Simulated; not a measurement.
# HfCo: how the settings move a single-point run

How sensitive is a single-point run of HfCo to its settings? A reference run comes first, then one run with altered input.

Computed with an electronic-structure code (reference: DFT, PBE, all-electron PAW with datasets made for the crystal, scalar-relativistic, unless a step's input says otherwise).

## (1) The structure to begin with

It takes space group Pm-3m (No. 221, cubic). Conventional cell: a = 3.164 Å, b = 3.164 Å, c = 3.164 Å, α = 90.00°, β = 90.00°, γ = 90.00°. Around Hf (site symmetry m-3m) lie 8 Co at 2.74 Å. Around Co (site symmetry m-3m) lie 8 Hf at 2.74 Å.

Structure file:

```cif
data_structure
_symmetry_space_group_name_H-M 'Pm-3m'
_symmetry_Int_Tables_number 221
_cell_length_a 3.1640
_cell_length_b 3.1640
_cell_length_c 3.1640
_cell_angle_alpha 90.000
_cell_angle_beta 90.000
_cell_angle_gamma 90.000
_cell_volume 31.67
loop_
_atom_site_label
_atom_site_type_symbol
_atom_site_symmetry_multiplicity
_atom_site_Wyckoff_symbol
_atom_site_fract_x
_atom_site_fract_y
_atom_site_fract_z
_atom_site_occupancy
Hf1 Hf 1 b 0.50000 0.50000 0.50000 1
Co1 Co 1 a 0.00000 0.00000 0.00000 1
```

## (2) Baseline

The input, input.yaml:

```yaml
crystal:
  lattice:
    - [3.164, 3.164, 0.0]
    - [3.164, 0.0, 3.164]
    - [3.164, 0.0, -3.164]
  atoms:
    - { symbol: Hf, position: [0.5, 0.25, 0.75] }
    - { symbol: Hf, position: [0.5, 0.75, 0.25] }
    - { symbol: Co, position: [0.0, 0.0, 0.0], spin: 1.0 }
    - { symbol: Co, position: [0.0, 0.5, 0.5], spin: 1.0 }
magnetization:
  spin_polarized: true
kpoints:
  mp_grid: { grid: [8, 8, 8] }
scf:
  occupations: { method: fermi_dirac, width: 0.05 }
  lower_state_search: "off"
hamiltonian:
  xc: pbe
  pseudopotentials: { kind: all_electron, datasets: crystal }
output:
  forces: true
  stress: true
  eigenvalues: true
```

Launch:

```sh
dft run input.yaml --threads 2 --pin off --max-ram 6144MiB --backend cpu --events-out ev --progress --plain --runs-dir out
```

Excerpt of the output:

```text
[...]
Basis set: ecut = 400 eV, 1139 PW (Γ), exchange–correlation on 60×60×60 points (8 copies of the dense FFT grid, shifted against one another)
[...]
Magnetic group: BNS 221.92 (UNI 1594), of the structure as read, at distance tolerance 4.0e-5 Å
k-points: 29 of 512
[...]
SCF iter   1: F=—  HF=-896341.539389 eV  |F-HF|=—  |Δ(HF+E_count)|=         —  Δρ=1.30e-1 (↑1.17e-1 ↓1.30e-1)  dr2=4.29e1  dr2_m=4.36e-2  M=1.799 μB ∫|m|=2.356 μB  β_m=1.00  ethr=4.72e-2  ⟨swp⟩=2.1  Hψ=14965  notcnv=0
preconditioner: auto → Kerker (q_TF=auto, 2.871 Å⁻¹)  [metal: Δε(μ)=0.021 eV  Ē_g=15.190 eV  σ=0.050 eV  W_gap=0.11  n_scr=26 (ndim 8)  ℏωp=37.9 eV  f_vac=0.000  D(μ)=3.78/eV (n_scr^D=26)]
[...]
SCF iter   2: F=—  HF=-896344.577344 eV  |F-HF|=—  |Δ(HF+E_count)|=    3.04e0  Δρ=1.51e-1 (↑6.60e-2 ↓1.51e-1)  dr2=3.99e1  dr2_m=1.20e0  M=0.270 μB ∫|m|=0.697 μB  β_m=0.30  ethr=4.72e-2  ⟨swp⟩=3.1  Hψ=7208  notcnv=0
[...]
SCF iter  26: F=—  HF=-896337.204735 eV  |F-HF|=—  |Δ(HF+E_count)|=   1.63e-6  Δρ=8.77e-5 (↑3.42e-5 ↓8.77e-5)  dr2=1.19e-5  dr2_m=4.36e-7  M=1.753 μB ∫|m|=2.364 μB  β_m=0.66  ethr=1.84e-8  ⟨swp⟩=2.0  Hψ=5743  notcnv=0
SCF iter  27: F=-896337.204734 eV  HF=-896337.204734 eV  |F-HF|=3.49e-10  |Δ(HF+E_count)|=   1.10e-6  Δρ=2.01e-6 (↑2.01e-6 ↓1.85e-6)  dr2=3.05e-9  dr2_m=1.28e-9  M=1.752 μB ∫|m|=2.364 μB  ethr=1.38e-8  ⟨swp⟩=2.2  Hψ=5757  notcnv=0
[...]
SCF converged after 27 iterations
Magnetization: 1.7521 μB (43.8761 up, 42.1239 down)
[...]
Free energy (F): -896337.204737 eV
[...]
E sigma→0 (E₀):  -896337.193055 eV
[...]
Fermi energy:    21.027292 eV
[...]
  P = ⅓ Tr σ = 0.5426 GPa (5.426 kbar)
[...]
```

Wall time 60 s (2 threads of Arm Neoverse V1, shared host); peak memory 1.3 GiB.

## (3) Changing settings: xc pbesol

input.yaml, as its differences from that of step 2:

```diff
@@ -18,3 +18,3 @@
 hamiltonian:
-  xc: pbe
+  xc: pbesol
   pseudopotentials: { kind: all_electron, datasets: crystal }
```

Launch:

```sh
dft run input.yaml --threads 2 --pin off --max-ram 6144MiB --backend cpu --events-out ev --progress --plain --runs-dir out
```

Standard output:

```text
hamiltonian.pseudopotentials.datasets: crystal makes datasets for this crystal and solves the spheres of its atoms anew in each pass: cutoff 400.0 eV, the density's 1600.0 eV; for an error of 0.50 meV an atom under PBE, 2.0 meV for the cell; an energy difference from a run of another recipe may be off by several times the error for the cell, under r2SCAN by more, where some 0.1 meV an atom stays at smaller errors; Co in spheres of 1.360 Å, 17 of its electrons in bands; Hf in spheres of 1.376 Å, 26 of its electrons in bands
band count auto-derived: 55 (N_el = 86.0; filled up to band 43; 53 by the electrons, moments and atoms)
Engine: dft
Pseudopotentials: kind: all_electron
Pseudopotential: Hf, paw, valence charge 26, recommended cutoff 400 eV (normal), Koelling and Harmon's equation, gaussian nucleus
Pseudopotential: Co, paw, valence charge 17, recommended cutoff 400 eV (normal), Koelling and Harmon's equation, gaussian nucleus
Functional definition: PBEsol
  exchange = pbesol_x
  correlation = pbesol_c
Crystal: 4 atoms, lattice volume = 63.349 Å³
Basis set: ecut = 400 eV, 1139 PW (Γ), exchange–correlation on 60×60×60 points (8 copies of the dense FFT grid, shifted against one another)
Bands: 55, of which v1, the nominal top of the filled ones, is band 43 counted from 1 (42 counted from 0)
Symmetry: 96 space group operations
Space group: Pm-3m (ITA 221), of the structure as read, at distance tolerance 4.0e-5 Å
Magnetic group: BNS 221.92 (UNI 1594), of the structure as read, at distance tolerance 4.0e-5 Å
k-points: 29 of 512
Non-local potential: Hf, projectors of the file, l = 0: 2, l = 1: 2, l = 2: 1, l = 3: 2
Non-local potential: Co, projectors of the file, l = 0: 3, l = 1: 3, l = 2: 2
PAW form: soft (Blöchl's): semilocal exchange-correlation on the pseudo side does not see the compensation charge
PAW one-centre angular grid: Hf, 590 points (default); XC on its mesh's 1825 points in the sphere
PAW one-centre angular grid: Co, 590 points (default); XC on its mesh's 1929 points in the sphere
Initial density: superposition of atomic densities (chi_scale 0.1, normalization cell)
Starting moments: Σ|m| = 2 μB on 2 of 4 sites
Initial wavefunctions: pseudopotential atomic-orbital guess
Functional: x = pbesol(κ = 0.804, μ = 0.12345679012345678), c = pbesol(β = 0.046)
iter 1 solved again at ethr=5.47e-2 eV; its pass at ethr=1.00e-1 eV (dr2=4.70e1 eV) is discarded
SCF iter   1: F=—  HF=-896029.162473 eV  |F-HF|=—  |Δ(HF+E_count)|=         —  Δρ=1.37e-1 (↑1.26e-1 ↓1.37e-1)  dr2=4.95e1  dr2_m=3.90e-2  M=1.793 μB ∫|m|=2.337 μB  β_m=1.00  ethr=5.47e-2  ⟨swp⟩=2.1  Hψ=14861  notcnv=0
preconditioner: auto → Kerker (q_TF=auto, 2.871 Å⁻¹)  [metal: Δε(μ)=0.026 eV  Ē_g=15.190 eV  σ=0.050 eV  W_gap=0.13  n_scr=26 (ndim 8)  ℏωp=37.9 eV  f_vac=0.000  D(μ)=3.98/eV (n_scr^D=50)]
spin=Collinear: Kerker preconditioning applied to the charge; magnetization (m = ρ↑ − ρ↓) channel mixes plain (no charge-response kernel on spin).
SCF iter   2: F=—  HF=-896032.772682 eV  |F-HF|=—  |Δ(HF+E_count)|=    3.61e0  Δρ=1.58e-1 (↑7.13e-2 ↓1.58e-1)  dr2=4.44e1  dr2_m=1.25e0  M=0.244 μB ∫|m|=0.626 μB  β_m=0.30  ethr=5.47e-2  ⟨swp⟩=3.1  Hψ=7207  notcnv=0
iter 3 solved again at ethr=2.65e-3 eV; its pass at ethr=5.16e-2 eV (dr2=2.28e0 eV) is discarded
SCF iter   3: F=—  HF=-896024.820685 eV  |F-HF|=—  |Δ(HF+E_count)|=    7.95e0  Δρ=3.41e-2 (↑2.99e-2 ↓3.41e-2)  dr2=2.31e0  dr2_m=4.19e-3  M=1.362 μB ∫|m|=1.838 μB  β_m=1.00  ethr=2.65e-3  ⟨swp⟩=2.5  Hψ=13089  notcnv=0
SCF iter   4: F=—  HF=-896024.120015 eV  |F-HF|=—  |Δ(HF+E_count)|=   7.01e-1  Δρ=7.18e-3 (↑7.18e-3 ↓6.95e-3)  dr2=1.44e-1  dr2_m=7.65e-3  M=1.245 μB ∫|m|=1.707 μB  β_m=0.30  ethr=2.65e-3  ⟨swp⟩=3.1  Hψ=6627  notcnv=0  defer=1
SCF iter   5: F=—  HF=-896024.170360 eV  |F-HF|=—  |Δ(HF+E_count)|=   5.03e-2  Δρ=8.22e-3 (↑5.44e-3 ↓8.22e-3)  dr2=1.82e-1  dr2_m=6.25e-3  M=1.228 μB ∫|m|=1.669 μB  β_m=0.30  ethr=1.67e-4  ⟨swp⟩=3.0  Hψ=7391  notcnv=0
SCF iter   6: F=—  HF=-896024.189612 eV  |F-HF|=—  |Δ(HF+E_count)|=   1.93e-2  Δρ=2.00e-3 (↑2.00e-3 ↓1.76e-3)  dr2=5.80e-3  dr2_m=4.87e-4  M=1.281 μB ∫|m|=1.714 μB  β_m=1.00  ethr=1.67e-4  ⟨swp⟩=3.2  Hψ=7424  notcnv=0
SCF iter   7: F=—  HF=-896024.198225 eV  |F-HF|=—  |Δ(HF+E_count)|=   8.61e-3  Δρ=1.20e-3 (↑1.20e-3 ↓1.12e-3)  dr2=1.54e-3  dr2_m=8.83e-5  M=1.298 μB ∫|m|=1.720 μB  β_m=1.00  ethr=6.74e-6  ⟨swp⟩=3.4  Hψ=8000  notcnv=0
SCF iter   8: F=—  HF=-896024.203615 eV  |F-HF|=—  |Δ(HF+E_count)|=   5.39e-3  Δρ=2.45e-3 (↑7.94e-4 ↓2.45e-3)  dr2=6.70e-3  dr2_m=6.38e-4  M=1.335 μB ∫|m|=1.755 μB  β_m=1.00  ethr=1.79e-6  ⟨swp⟩=3.0  Hψ=6121  notcnv=0
SCF iter   9: F=—  HF=-896024.203948 eV  |F-HF|=—  |Δ(HF+E_count)|=   3.33e-4  Δρ=7.63e-4 (↑2.59e-4 ↓7.63e-4)  dr2=5.28e-4  dr2_m=9.54e-5  M=1.348 μB ∫|m|=1.771 μB  β_m=1.00  ethr=1.79e-6  ⟨swp⟩=3.1  Hψ=6343  notcnv=0
SCF iter  10: F=—  HF=-896024.208003 eV  |F-HF|=—  |Δ(HF+E_count)|=   4.05e-3  Δρ=5.09e-4 (↑3.33e-4 ↓5.09e-4)  dr2=7.84e-5  dr2_m=9.40e-5  M=1.361 μB ∫|m|=1.786 μB  β_m=0.30  ethr=6.14e-7  ⟨swp⟩=2.9  Hψ=5998  notcnv=0
Mixer restart at iter 10: flushing history
spin-set hold released at iteration 10 (site moments contracting): the magnetisation degrees of freedom join the quasi-Newton model from the next iteration; the mixer history was flushed
SCF iter  11: F=—  HF=-896024.209535 eV  |F-HF|=—  |Δ(HF+E_count)|=   1.53e-3  Δρ=6.94e-4 (↑6.94e-4 ↓5.79e-4)  dr2=1.70e-5  dr2_m=2.30e-4  M=1.371 μB ∫|m|=1.797 μB  β_m=0.55  ethr=9.11e-8  ⟨swp⟩=3.5  Hψ=6871  notcnv=0
SCF iter  12: F=—  HF=-896024.214676 eV  |F-HF|=—  |Δ(HF+E_count)|=   5.14e-3  Δρ=4.94e-3 (↑1.01e-3 ↓4.94e-3)  dr2=2.69e-2  dr2_m=2.61e-3  M=1.450 μB ∫|m|=1.886 μB  β_m=0.27  ethr=1.97e-8  ⟨swp⟩=4.8  Hψ=8933  notcnv=0  recentre
SCF iter  13: F=—  HF=-896024.211859 eV  |F-HF|=—  |Δ(HF+E_count)|=   2.82e-3  Δρ=1.12e-3 (↑1.12e-3 ↓6.36e-4)  dr2=1.86e-4  dr2_m=4.42e-4  M=1.403 μB ∫|m|=1.840 μB  β_m=0.39  ethr=1.97e-8  ⟨swp⟩=4.9  Hψ=8261  notcnv=0
SCF iter  14: F=—  HF=-896024.213148 eV  |F-HF|=—  |Δ(HF+E_count)|=   1.29e-3  Δρ=6.70e-4 (↑3.63e-4 ↓6.70e-4)  dr2=9.92e-5  dr2_m=1.54e-4  M=1.461 μB ∫|m|=1.925 μB  β_m=0.68  ethr=1.97e-8  ⟨swp⟩=4.1  Hψ=9560  notcnv=0
SCF iter  15: F=—  HF=-896024.213434 eV  |F-HF|=—  |Δ(HF+E_count)|=   2.86e-4  Δρ=1.16e-4 (↑5.98e-5 ↓1.16e-4)  dr2=8.93e-6  dr2_m=2.40e-6  M=1.503 μB ∫|m|=1.996 μB  β_m=0.68  ethr=1.97e-8  ⟨swp⟩=4.4  Hψ=8899  notcnv=0
SCF iter  16: F=—  HF=-896024.213444 eV  |F-HF|=—  |Δ(HF+E_count)|=   9.94e-6  Δρ=5.96e-5 (↑3.58e-5 ↓5.96e-5)  dr2=3.34e-6  dr2_m=6.37e-7  M=1.497 μB ∫|m|=1.990 μB  β_m=0.58  ethr=1.04e-8  ⟨swp⟩=3.5  Hψ=8138  notcnv=0
SCF iter  17: F=—  HF=-896024.213442 eV  |F-HF|=—  |Δ(HF+E_count)|=   2.02e-6  Δρ=5.81e-5 (↑4.53e-5 ↓5.81e-5)  dr2=5.71e-6  dr2_m=3.27e-7  M=1.497 μB ∫|m|=1.990 μB  β_m=0.79  ethr=3.89e-9  ⟨swp⟩=3.0  Hψ=6932  notcnv=0
SCF iter  18: F=—  HF=-896024.213443 eV  |F-HF|=—  |Δ(HF+E_count)|=   6.85e-7  Δρ=1.98e-5 (↑1.61e-5 ↓1.98e-5)  dr2=1.05e-6  dr2_m=8.16e-9  M=1.496 μB ∫|m|=1.990 μB  β_m=0.75  ethr=3.89e-9  ⟨swp⟩=3.0  Hψ=5925  notcnv=0
SCF iter  19: F=—  HF=-896024.213443 eV  |F-HF|=—  |Δ(HF+E_count)|=   9.59e-8  Δρ=2.82e-5 (↑1.15e-5 ↓2.82e-5)  dr2=1.22e-6  dr2_m=4.37e-8  M=1.497 μB ∫|m|=1.991 μB  β_m=0.88  ethr=1.22e-9  ⟨swp⟩=3.1  Hψ=6174  notcnv=0
SCF iter  20: F=—  HF=-896024.213443 eV  |F-HF|=—  |Δ(HF+E_count)|=   2.42e-8  Δρ=2.01e-5 (↑9.04e-6 ↓2.01e-5)  dr2=6.67e-7  dr2_m=1.93e-8  M=1.497 μB ∫|m|=1.991 μB  β_m=0.63  ethr=1.22e-9  ⟨swp⟩=2.0  Hψ=5744  notcnv=0
SCF iter  21: F=-896024.213443 eV  HF=-896024.213443 eV  |F-HF|=2.25e-8  |Δ(HF+E_count)|=   5.79e-8  Δρ=3.62e-6 (↑1.30e-6 ↓3.62e-6)  dr2=1.80e-8  dr2_m=8.51e-10  M=1.496 μB ∫|m|=1.991 μB  ethr=7.75e-10  ⟨swp⟩=2.0  Hψ=5746  notcnv=0
SCF 1 converged in 21 iterations: F = -896024.213444 eV  dr2 = 1.80e-8
  Residual-converged pass: ⟨swp⟩=3.8  Hψ=5425  notcnv=0  max |occ|·‖R‖ = 6.7e-6 eV (tolerance 6.7e-6 eV)  dr2=1.64e-8  dr2_m=8.55e-10  dr2_onsite=1.83e-8  max |Δocc| = 8.6e-11
SCF converged after 21 iterations
Magnetization: 1.4965 μB (43.7482 up, 42.2518 down)
Absolute magnetization: 1.9913 μB (∫|ρ↑−ρ↓|)
Spin contamination: -0.0545 ħ² per cell (⟨S²⟩ above its minimum at these occupations)
Per-site moments (μB) at R_I (Å): [(-0.04994776747595593, 1.13029305574926), (-0.049947767475955945, 1.13029305574926), (0.8686542903169933, 1.13029305574926), (0.8686542903169929, 1.13029305574926)]
Free energy (F): -896024.213444 eV
Harris-Foulkes:  -896024.213444 eV  (|F-HF|=2.25e-8)
Internal energy: -896024.185931 eV  (E = F + TS)
E sigma→0 (E₀):  -896024.199687 eV
Entropy (-TS):   -0.027513 eV (-6.878 meV/atom)
Past the cutoff: the bands carry plane waves up to 1.75 times it, of which those up to 1.5 times it add -0.000349 eV an atom, each by itself; the spheres take 0.000234 eV an atom off the energy for waves past 1.75 times it
By the cutoff:   a pressure is off by up to 0.007 GPa (1.2 times the spheres' own share and the shells' term, over an atom's volume, and 0.004 GPa: a bound that held against runs at twice the plane waves)
Past the cutoffs: a stress includes 0.0008 GPa for waves and charges beyond them, in addition to the slope of what the spheres take
In the spheres:  the bands' charges fall short by 2.3e-6 e at most (sound up to 1e-3)
Fermi energy:    20.815222 eV
--- Per-component energies (eV) ---
  The terms above E_closure are by the made datasets' own strengths, without shells solved beside the bands.
--- Forces (eV/Å), atoms counted from 1 ---
  atom   1  Hf     0.00000000     0.00000000     0.00000000
  atom   2  Hf     0.00000000     0.00000000     0.00000000
  atom   3  Co    -0.00000000     0.00000000    -0.00000000
  atom   4  Co    -0.00000000     0.00000000    -0.00000000
  max |Σ_I F_I| component: 3.45e-26 eV/Å
--- Stress (GPa, compression-positive) ---
       -6.829481       0.000000       0.000000
       -0.000000      -6.829481      -0.000000
        0.000000       0.000000      -6.829481
  P = ⅓ Tr σ = -6.8295 GPa (-68.295 kbar)
--- Band table (eV; the first three rows and the last of 58) ---
  k-point 0 ↑: bands = ["-74.3349", "-74.3332", "-41.0742", "-41.0113", "-37.7626", "-37.7626", "-37.7626", "-37.7534", "-37.7534", "-37.7534", "-9.9051", "-9.9051", "-9.9051", "-9.5554", "-9.5554", "-9.5554", "8.9613", "8.9652", "8.9652", "8.9652", "8.9701", "8.9701", "8.9701", "8.9833", "8.9833", "8.9833", "8.9968", "9.0008", "9.0008", "9.0008", "12.6013", "16.7633", "16.7633", "18.3522", "18.3522", "18.3522", "18.4671", "18.4671", "18.4671", "19.0639", "19.0639", "19.0639", "19.4101", "19.4101", "21.5679", "21.5679", "25.3766", "26.0233", "26.0233", "26.0233"]
  k-point 1 ↑: bands = ["-74.3349", "-74.3333", "-41.0720", "-41.0137", "-37.7623", "-37.7622", "-37.7622", "-37.7538", "-37.7538", "-37.7534", "-9.8933", "-9.8925", "-9.8925", "-9.5739", "-9.5696", "-9.5696", "8.9632", "8.9656", "8.9658", "8.9658", "8.9702", "8.9702", "8.9713", "8.9817", "8.9824", "8.9824", "8.9953", "8.9987", "8.9987", "8.9996", "12.8491", "16.8764", "16.8764", "17.9777", "18.2335", "18.2335", "18.5591", "18.5591", "18.5671", "19.0302", "19.0302", "19.1321", "19.5900", "19.5900", "21.5452", "21.5452", "24.9508", "25.6013", "25.6013", "25.9159"]
  k-point 2 ↑: bands = ["-74.3347", "-74.3334", "-41.0657", "-41.0206", "-37.7613", "-37.7613", "-37.7612", "-37.7548", "-37.7548", "-37.7536", "-9.8606", "-9.8565", "-9.8565", "-9.6227", "-9.6095", "-9.6095", "8.9659", "8.9675", "8.9675", "8.9688", "8.9710", "8.9710", "8.9747", "8.9778", "8.9801", "8.9801", "8.9916", "8.9932", "8.9932", "8.9964", "13.5572", "17.1834", "17.1834", "17.6410", "18.1587", "18.1587", "18.2034", "18.5590", "18.5590", "18.9208", "18.9208", "19.2276", "20.0987", "20.0987", "21.5372", "21.5372", "23.4146", "24.6922", "24.6922", "25.1505"]
  k-point 28 ↓: bands = ["-73.3412", "-73.3412", "-41.0671", "-41.0671", "-36.7941", "-36.7941", "-36.7891", "-36.7891", "-36.7825", "-36.7825", "-10.0225", "-10.0225", "-9.7734", "-9.7734", "-9.5303", "-9.5303", "8.9339", "8.9339", "8.9526", "8.9526", "8.9586", "8.9586", "8.9802", "8.9802", "8.9833", "8.9833", "8.9860", "8.9860", "9.0001", "9.0001", "16.7606", "16.7606", "16.8452", "16.8452", "19.1153", "19.1153", "19.1590", "19.1590", "19.3116", "19.3116", "19.6198", "19.6198", "20.8677", "20.8677", "21.6903", "21.6903", "22.5413", "22.5413", "23.6797", "23.6797"]
```

Wall time 54 s (2 threads of Arm Neoverse V1, shared host); peak memory 1.3 GiB.

After a change of functional the difference of the totals has no physical meaning; the pressure goes from 0.5 to -6.8 GPa and the absolute moment goes from 2.36 to 1.99 μB. At this fixed cell a lower pressure means that this functional prefers a smaller volume than the reference.

## (4) Comparison

| run | ending | energy change | pressure (GPa) | abs. moment (μB) | force (eV/Å) | cycles | time |
| --- | --- | --- | --- | --- | --- | --- | --- |
| reference | converged | - | 0.5 | 2.36 | 0.00 | 27 | 60 s |
| 1: xc pbesol | converged | not comparable | -6.8 | 1.99 | 0.00 | 21 | 54 s |

Residual by cycle in the longest SCF loop of each run; runs are numbered as in the table. The quantity is the density residual dr2, in eV.

| cycle | reference | run 1 |
| --- | --- | --- |
| 1 | 42.9 | 49.5 |
| 3 | 2.42 | 2.31 |
| 6 | 0.00565 | 0.0058 |
| 8 | 0.00264 | 0.0067 |
| 10 | 3.0e-5 | 7.8e-5 |
| 13 | 0.00191 | 1.9e-4 |
| 15 | 0.00364 | 8.9e-6 |
| 18 | 0.0246 | 1.0e-6 |
| 20 | 1.1e-4 | 6.7e-7 |
| 22 | 6.6e-4 | - |
| 25 | 1.6e-5 | - |
| 27 | 3.1e-9 | - |

**Reading.** After a change of functional the difference of the totals has no physical meaning; the pressure goes from 0.5 to -6.8 GPa and the absolute moment goes from 2.36 to 1.99 μB. At this fixed cell a lower pressure means that this functional prefers a smaller volume than the reference.
